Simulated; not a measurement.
# KBr: stress in a strained cell

Aim: deform KBr (equal xy, yz and zx engineering shear strains of -3 %) and compute stress, forces and field gradients with LAPW, PAW and all-electron datasets made for the crystal.

Program: an electronic-structure code. Level of theory: DFT r²SCAN, scalar-relativistic. These are calculated values, not measurements.

**1. The system as given**

The structure is cubic, space group Fm-3m (No. 225). The conventional cell has a = 6.589 Å, b = 6.589 Å, c = 6.589 Å, α = 90.00°, β = 90.00°, γ = 90.00°. K (site symmetry m-3m) is surrounded by 6 Br at 3.29 Å. Br (site symmetry m-3m) has 6 K at 3.29 Å as nearest neighbours.

As a file:

```xyz
2
Lattice="0.0000 3.2945 3.2945 3.2945 0.0000 3.2945 3.2945 3.2945 0.0000" Properties=species:S:1:pos:R:3 pbc="T T T"
K     0.0000    0.0000    0.0000
Br    3.2945    3.2945    3.2945
```

Atoms are numbered in the order of the input: K1, Br2.

**2. After the deformation**

Space group Fm-3m before, R-3m after.

**3. All-electron LAPW**

Input file input.yaml:

```yaml
crystal:
  lattice:
    - [-0.0988362291, 3.2451228552, 3.2451228552]
    - [3.2451228552, -0.0988362291, 3.2451228552]
    - [3.2451228552, 3.2451228552, -0.0988362291]
  atoms:
    - { symbol: K, position: [0.0, 0.0, 0.0] }
    - { symbol: Br, position: [0.5, 0.5, 0.5] }
kpoints:
  mp_grid: { grid: [7, 7, 7] }
scf:
  occupations: { method: fermi_dirac, width: 0.02 }
hamiltonian:
  xc: r2scan
  pseudopotentials: { kind: all_electron, lapw: { basis_error: 0.0005 } }
output:
  forces: true
  stress: true
  eigenvalues: true
```

The run is started by

```console
$ dft run input.yaml --threads 1 --pin off --max-ram 2048MiB --backend cpu --events-out ev --progress --plain --runs-dir out
```

**4. PAW with frozen cores**

input.yaml, as its differences from that of step 3:

```diff
@@ -14,3 +14,3 @@
   xc: r2scan
-  pseudopotentials: { kind: all_electron, lapw: { basis_error: 0.0005 } }
+  pseudopotentials: { kind: paw }
 output:
@@ -19 +19,2 @@
   eigenvalues: true
+  efg: { contact_densities: true }
```

**5. Datasets made for this crystal**

input.yaml, as its differences from that of step 4:

```diff
@@ -14,3 +14,3 @@
   xc: r2scan
-  pseudopotentials: { kind: paw }
+  pseudopotentials: { kind: all_electron, datasets: crystal }
 output:
```

(Steps that only read results are left out.)

**Question.** What will these runs give? Wanted: pressure; largest shear or deviatoric stress.

As calculated:

```
                                 quantity                                           value
                                 pressure  LAPW 0.13, PAW 0.14, crystal datasets 0.13 GPa
largest shear or deviatoric stress (LAPW)                                        0.14 GPa
```

In words: The largest part of the stress beyond the pressure is 0.14 GPa in size; the atoms are carried along and not relaxed. No run of the undeformed cell stands beside it, so the pressure holds what the given cell had before the change. PAW: stress within 0.01 GPa of LAPW. Crystal datasets: stress within 0.01 GPa of LAPW.

Timing: 3 timed runs behind this (inputs of 2 atoms) needed 6.8 to 8.5 s of wall time each, on one thread of Arm Neoverse V2. The hosts were shared with other jobs. The program was a development build.
